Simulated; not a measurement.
Run on BaAu2: DFT, PBE, all-electron PAW with datasets made for the crystal, scalar-relativistic. This run: the undistorted cell.

The cell is Materials Project entry mp-30363, used as a structure alone.

Command: `dft run input.yaml --threads 1 --pin off --max-ram 3072MiB --backend cpu --events-out ev --progress --plain --runs-dir out` It took 10 s on 1 thread of Arm Neoverse V2, with other jobs on the host, peak memory 0.62 GiB.

```yaml
crystal:
  lattice:
    - [4.860429713, 0.0, 0.0]
    - [-2.4302148565, 4.2092556047, 0.0]
    - [0.0, 0.0, 4.21405524]
  atoms:
    - { symbol: Ba, position: [0.0, 0.0, 0.0] }
    - { symbol: Au, position: [0.6666666667, 0.3333333333, 0.5] }
    - { symbol: Au, position: [0.3333333333, 0.6666666667, 0.5] }
kpoints:
  mp_grid: { grid: [7, 7, 7] }
scf:
  occupations: { method: fermi_dirac, width: 0.05 }
hamiltonian:
  xc: pbe
  pseudopotentials: { kind: all_electron, datasets: crystal }
output:
  forces: true
  stress: true
  eigenvalues: true
  efg: { contact_densities: true }
```

Output:

```
hamiltonian.pseudopotentials.datasets: crystal makes datasets for this crystal and solves the spheres of its atoms anew in each pass: cutoff 260.0 eV, the density's 1040.0 eV; for an error of 0.50 meV an atom under PBE, 1.5 meV for the cell; an energy difference from a run of another recipe may be off by several times the error for the cell, under r2SCAN by more, where some 0.1 meV an atom stays at smaller errors; Ba in spheres of 1.376 Å, 10 of its electrons in bands; Au in spheres of 1.376 Å, 11 of its electrons in bands, 8 on its site; only band paths and densities of states list, in semicore columns, the levels of the semicore shells that are solved separately: 5s of Au, 5p of Au
band count auto-derived: 21 (N_el = 32.0; filled up to band 16; 20 by the electrons, moments and atoms)
Ba, Au: output.efg is read without spin–orbit coupling, which moves field gradients at and beside such atoms by some per cent and up to a factor of two; PAW files take it under magnetization.noncollinear and magnetization.spin_orbit
Engine: dft
Pseudopotentials: kind: all_electron
Pseudopotential: Ba, paw, valence charge 10, recommended cutoff 260 eV (normal), crystal/all_electron/pbe/scalar/gaussian/Ba, Koelling and Harmon's equation, gaussian nucleus
Pseudopotential: Au, paw, valence charge 19, recommended cutoff 260 eV (normal), crystal/all_electron/pbe/scalar/gaussian/Au, Koelling and Harmon's equation, gaussian nucleus
Functional definition: PBE
  parameter kappa = 0.804
  parameter beta = 0.06672455060314922
  exchange = pbe_x(kappa = kappa, mu = beta*pi^2/3)
  correlation = pbe_c(beta = beta)
Crystal: 3 atoms, lattice volume = 86.214 Å³
Basis set: ecut = 260 eV, 827 PW (Γ), exchange–correlation on 54×54×48 points (8 copies of the dense FFT grid, shifted against one another)
Bands: 21, of which v1, the nominal top of the filled ones, is band 16 counted from 1 (15 counted from 0)
Symmetry: 24 space group operations
Space group: P6/mmm (ITA 191), of the structure as read, at distance tolerance 4.4e-5 Å
k-points: 32 of 343
Non-local potential: Ba, projectors of the file, l = 0: 2, l = 1: 2, l = 2: 2, l = 3: 2
Non-local potential: Au, projectors of the file, l = 0: 1, l = 1: 1, l = 2: 2
PAW form: soft (Blöchl's): semilocal exchange-correlation on the pseudo side does not see the compensation charge
PAW one-centre angular grid: Ba, 194 points (default); XC on its mesh's 1851 points in the sphere
PAW one-centre angular grid: Au, 590 points (default); XC on its mesh's 1815 points in the sphere
Initial density: superposition of atomic densities (neutral atoms: chi_scale 0, normalization atom)
Initial wavefunctions: pseudopotential atomic-orbital guess
Functional: x = pbe(κ = 0.804, μ = 0.2195149727645171), c = pbe(β = 0.06672455060314922)
iter 1 solved again at ethr=1.43e-2 eV; its pass at ethr=1.00e-1 eV (dr2=4.57e0 eV) is discarded
SCF iter   1: F=—  HF=-1255825.228106 eV  |F-HF|=—  |Δ(HF+E_count)|=         —  Δρ=6.68e-2  dr2=4.61e0  ethr=1.43e-2  ⟨swp⟩=2.2  Hψ=3830  notcnv=0
preconditioner: auto → Kerker (q_TF=auto, 2.313 Å⁻¹)  [metal: Δε(μ)=0.067 eV  Ē_g=7.815 eV  σ=0.050 eV  W_gap=0.31  n_scr=20 (ndim 8)  ℏωp=21.9 eV  f_vac=0.000  D(μ)=1.79/eV (n_scr^D=8)]
SCF iter   2: F=—  HF=-1255824.538594 eV  |F-HF|=—  |Δ(HF+E_count)|=   6.90e-1  Δρ=2.61e-2  dr2=7.46e-1  ethr=1.43e-2  ⟨swp⟩=2.2  Hψ=1349  notcnv=0  defer=1
iter 3 solved again at ethr=6.38e-5 eV; its pass at ethr=2.33e-3 eV (dr2=2.04e-2 eV) is discarded
SCF iter   3: F=—  HF=-1255824.308369 eV  |F-HF|=—  |Δ(HF+E_count)|=   2.30e-1  Δρ=4.26e-3  dr2=2.15e-2  ethr=6.38e-5  ⟨swp⟩=3.9  Hψ=3676  notcnv=0  defer=8
SCF iter   4: F=—  HF=-1255824.337674 eV  |F-HF|=—  |Δ(HF+E_count)|=   2.93e-2  Δρ=2.97e-3  dr2=1.02e-2  ethr=6.38e-5  ⟨swp⟩=3.3  Hψ=1640  notcnv=0  defer=7
SCF iter   5: F=—  HF=-1255824.341457 eV  |F-HF|=—  |Δ(HF+E_count)|=   3.78e-3  Δρ=6.04e-4  dr2=7.90e-4  ethr=3.19e-5  ⟨swp⟩=3.2  Hψ=1419  notcnv=0  defer=4
SCF iter   6: F=—  HF=-1255824.341490 eV  |F-HF|=—  |Δ(HF+E_count)|=   3.36e-5  Δρ=3.69e-4  dr2=2.55e-4  ethr=2.47e-6  ⟨swp⟩=3.3  Hψ=1679  notcnv=0  defer=1
SCF iter   7: F=—  HF=-1255824.341496 eV  |F-HF|=—  |Δ(HF+E_count)|=   6.21e-6  Δρ=7.91e-5  dr2=1.38e-5  ethr=7.97e-7  ⟨swp⟩=3.0  Hψ=1311  notcnv=0  defer=1
SCF iter   8: F=—  HF=-1255824.341492 eV  |F-HF|=—  |Δ(HF+E_count)|=   4.27e-6  Δρ=2.93e-5  dr2=1.22e-6  ethr=4.30e-8  ⟨swp⟩=3.9  Hψ=1559  notcnv=0  defer=1
SCF iter   9: F=—  HF=-1255824.341493 eV  |F-HF|=—  |Δ(HF+E_count)|=   4.05e-7  Δρ=1.27e-5  dr2=2.45e-7  ethr=3.81e-9  ⟨swp⟩=3.0  Hψ=1363  notcnv=0
SCF iter  10: F=-1255824.341493 eV  HF=-1255824.341493 eV  |F-HF|=1.16e-9  |Δ(HF+E_count)|=   4.40e-8  Δρ=4.00e-6  dr2=2.11e-8  ethr=7.66e-10  ⟨swp⟩=3.0  Hψ=1359  notcnv=0  defer=1
SCF 1 converged in 10 iterations: F = -1255824.341495 eV  dr2 = 2.11e-8
  Residual-converged pass: ⟨swp⟩=4.4  Hψ=2109  notcnv=0  max |occ|·‖R‖ = 6.3e-6 eV (tolerance 6.5e-6 eV)  dr2=1.95e-8  dr2_onsite=4.87e-9  max |Δocc| = 1.6e-9
  greatest PAW one-centre occupation: 0.951 electrons in one spin orbital (limit 2), on the Ba atom at site 0 (counted from 0), in its partial waves of l = 0
SCF converged after 10 iterations
Free energy (F): -1255824.341495 eV
Harris-Foulkes:  -1255824.341495 eV  (|F-HF|=1.16e-9)
Internal energy: -1255824.333833 eV  (E = F + TS)
E sigma→0 (E₀):  -1255824.337664 eV
Entropy (-TS):   -0.007662 eV (-2.554 meV/atom)
Past the cutoff: the bands carry plane waves up to 1.75 times it, of which those up to 1.5 times it add -0.000468 eV an atom, each by itself; the spheres take 0.000332 eV an atom off the energy for waves past 1.75 times it
By the cutoff:   a pressure is off by up to 0.007 GPa (1.2 times the spheres' own share and the shells' term, over an atom's volume, and 0.004 GPa: a bound that held against runs at twice the plane waves)
Past the cutoffs: a stress includes 0.0015 GPa for waves and charges beyond them, in addition to the slope of what the spheres take
In the spheres:  the bands' charges fall short by 1.1e-6 e at most (sound up to 1e-3), those of shells solved beside the bands by 3.7e-7 e (sound up to 5e-4)
Fermi energy:    15.555454 eV
--- Per-component energies (eV) ---
  E_band       = 266.059426
  E_kinetic    = 566.730045
  E_local      = -5240.663350  (includes V_loc(G=0)·N_el)
  E_nonlocal   = 492.245515
  E_hartree    = 2564.767366
  E_xc         = -304.972669
  E_vxc        = -372.188243  (∫ρ·V_xc dr)
  E_paw        = -1262578.955383  (= ΣΔE_a)
  E_vpaw       = -14207.674432  (= ΣTr[D̂ρ^β])
  E_ewald      = -5221.560254
  E_smearing   = -0.007662  (= −TS)
  E_closure    = 13898.074897  (closes the sum)
  Σ components = -1255824.341495   (vs F -1255824.341495, Δ=0.00e0)
  The terms above E_closure are by the made datasets' own strengths, without shells solved beside the bands.
--- Forces (eV/Å), atoms counted from 1 ---
  atom   1  Ba     0.00000000     0.00000000     0.00000000
  atom   2  Au     0.00000000     0.00000000     0.00000000
  atom   3  Au     0.00000000    -0.00000000    -0.00000000
  max |Σ_I F_I| component: 3.16e-30 eV/Å
--- Stress (GPa, compression-positive) ---
        0.935845      -0.000000       0.000000
       -0.000000       0.935845       0.000000
        0.000000       0.000000       0.239525
  P = ⅓ Tr σ = 0.7037 GPa (7.037 kbar)
  It holds what live shells' own plane waves past their cutoff add
--- PAW observables at the nuclei: V_zz in 10²¹ V/m², potentials from the cell's mean, atoms counted from 1 ---
  atom   1  Ba V_zz =    -0.123525   η = 0.0000   by run symmetry: allowed
            electrostatic potential = -9627.249176 V   contact ρ = 2065116.671751 e/Å³
  atom   2  Au V_zz =   +24.247730   η = 0.0000   by run symmetry: allowed
            electrostatic potential = -16453.423537 V   contact ρ = 13071067.403202 e/Å³
  atom   3  Au V_zz =   +24.247730   η = 0.0000   by run symmetry: allowed
            electrostatic potential = -16453.423537 V   contact ρ = 13071067.403202 e/Å³
--- Band table (eV; the first three rows and the last of 32) ---
  k-point 0: bands = ["-12.5769", "2.2298", "2.2298", "2.3668", "8.7799", "10.6256", "11.0319", "11.0319", "11.0988", "11.0988", "11.4800", "11.4800", "11.8012", "12.0651", "12.0651", "16.5261", "16.5261", "17.2551", "18.2404"]
  k-point 1: bands = ["-12.5708", "2.2403", "2.2403", "2.2513", "8.9821", "10.7548", "10.9523", "10.9523", "11.1207", "11.1207", "11.3990", "11.3990", "11.8927", "12.1082", "12.1082", "16.7939", "16.7939", "17.0264", "18.3296"]
  k-point 2: bands = ["-12.5570", "2.0096", "2.2641", "2.2641", "9.4213", "10.8164", "10.8164", "11.1360", "11.1360", "11.1727", "11.2459", "11.2459", "12.1105", "12.1756", "12.1756", "15.5379", "17.5330", "17.5330", "18.6340"]
  k-point 31: bands = ["-12.5366", "1.9362", "2.1333", "2.1741", "10.0750", "10.3247", "10.4719", "10.6089", "11.3708", "11.5892", "12.0117", "12.0662", "12.3598", "12.6517", "12.7461", "13.3792", "16.2680", "16.4157", "16.6906"]
```

Spin–orbit coupling is left out, which matters for the heavy atoms.
